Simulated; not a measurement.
Set up this calculation, as the native input.

```yaml
Task: single point
Functional: PBE
Potentials_or_basis: built-in PAW
Cutoff: "420 eV (not typed: the program's choice for these potentials)"
k_mesh: 10 × 10 × 5
Occupations: gaussian, width 0.015 eV
Spin: no spin polarisation
```

Crystal: CuO (Tenorite).

```xyz
4
Lattice="2.3418 -1.7113 0.0000 2.3418 1.7113 0.0000 -0.8500 0.0000 5.0579" Properties=species:S:1:pos:R:3 pbc="T T T"
Cu    0.7459   -0.8557    2.5289
Cu    1.1709    0.8557    0.0000
O     1.7043    0.2793    3.7934
O     2.1293   -0.2793    1.2645
```

One way to write it, as run:

input.yaml

```yaml
crystal:
  lattice:
    - [2.34185, -1.7113, 0.0]
    - [2.34185, 1.7113, 0.0]
    - [-0.8500274268, 0.0, 5.0578693947]
  atoms:
    - { symbol: Cu, position: [0.5, 0.0, 0.5] }
    - { symbol: Cu, position: [0.0, 0.5, 0.0] }
    - { symbol: O, position: [0.4184, 0.5816, 0.75] }
    - { symbol: O, position: [0.5816, 0.4184, 0.25] }
hamiltonian:
  xc: pbe
  pseudopotentials: { kind: paw }
kpoints:
  mp_grid: { grid: [10, 10, 5] }
scf:
  occupations: { method: gaussian, width: 0.015 }
output:
  forces: true
  stress: true
  eigenvalues: true
  write_density: true
  write_potential: true
  elf: true
  volumetric_format: npy
```

Potentials or basis: built-in PAW.

The run is started by

```bash
$ dft run input.yaml --threads 2 --pin off --max-ram 5632MiB --backend cpu --events-out ev --progress --plain --runs-dir out
```

Results of the run:

```yaml
Pressure: 5.7 GPa
Largest_force: 0.262 eV/Å
Band_gap_on_the_k_mesh: none (metal or under the smearing width)
```

Caveat: the pressure holds a Pulay correction of +0.7 GPa for the finite cutoff; the run has no spin polarisation; semilocal functionals often make such compounds metallic where correlation or magnetic order opens a gap, which also shifts bond lengths.

It took 10 s on 2 threads of Intel(R) Xeon(R) Processor @ 2.50GHz (Skylake/Cascade Lake), with other jobs on the host, peak memory 0.44 GiB.
